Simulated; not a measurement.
# AlHO2: do the settings matter for the field gradients?

Cell: a Materials Project structure (computed, not necessarily an observed phase).

```cif
data_AlHO2
_symmetry_space_group_name_H-M 'Pnma'
_symmetry_Int_Tables_number 62
_cell_length_a 8.4003
_cell_length_b 2.8444
_cell_length_c 4.8698
_cell_angle_alpha 90.000
_cell_angle_beta 90.000
_cell_angle_gamma 90.000
loop_
_atom_site_label
_atom_site_type_symbol
_atom_site_symmetry_multiplicity
_atom_site_Wyckoff_symbol
_atom_site_fract_x
_atom_site_fract_y
_atom_site_fract_z
Al Al 4 c 0.6473 0.2500 0.3885
H H 4 c 0.9240 0.7500 0.3663
O9 O 4 c 0.0011 0.7500 0.2095
O13 O 4 c 0.2603 0.7500 0.9572
```

One atom of each set is listed.

Reference run. Method: Kohn–Sham DFT, PBE, plane waves and PAW (field gradients read without the response of the frozen cores, which leaves them typically 4 to 6 % off), scalar-relativistic, 420 eV cutoff, Γ-centred 3×7×4 k-points, Fermi–Dirac smearing 0.02 eV.

(1) The input is changed as follows: `crystal.lattice`: [[8.40033816, 0.0, 0.0], [0.0, 2.84436891, 0.0], [0.0, 0.0, 4.86984012]] → [[6.72027053, 0.0, 0.0], [0.0, 2.27549513, 0.0], [0.0, 0.0, 3.8958721]]; `scf.max_iter`: not typed → 80. What happens to V_zz (10²¹ V/m²) and η?

Answers

(1) 

| site | V_zz reference | η reference | V_zz changed | η changed |
| --- | --- | --- | --- | --- |
| Al | 0.68 | 0.69 | 1.33 | 0.73 |
| H | 2.71 | 0.00 | 12.20 | 0.02 |
| O9 | 8.60 | 0.04 | 6.71 | 0.12 |
| O13 | -3.26 | 0.56 | -1.47 | 0.63 |

The largest change of V_zz along a kept axis is on H, from 2.71 to 12.20. On O13 the largest principal value lies along another axis in the second run, so the two V_zz can't be compared directly. At these positions the changed run has forces up to 13.9 eV/Å, so its atoms aren't at their own equilibrium. Its pressure is 559 GPa, against 8 GPa in the reference run. SCF iterations: 6 and 6. The changed input holds a lattice far too small, so its numbers aren't properties of the crystal.

On the reference run: At this cell the PBE pressure is 8 GPa, so with PBE the cell would grow if it were relaxed. The entry's cell may itself be off. The largest force is 0.3 eV/Å, so the atoms aren't at the calculated equilibrium and relaxing them would move these values.

Cost: of two timed runs behind this (inputs of 16 atoms), the shorter took 2.4 s of wall time and the longer 2.8 s, on one thread of AMD EPYC 9R45 (Zen 5). Launch command: `dft run input.yaml --threads 1 --pin off --max-ram 3072MiB --backend cpu --events-out ev --progress --plain --runs-dir out`. The hosts were shared with other jobs. The program was a development build.
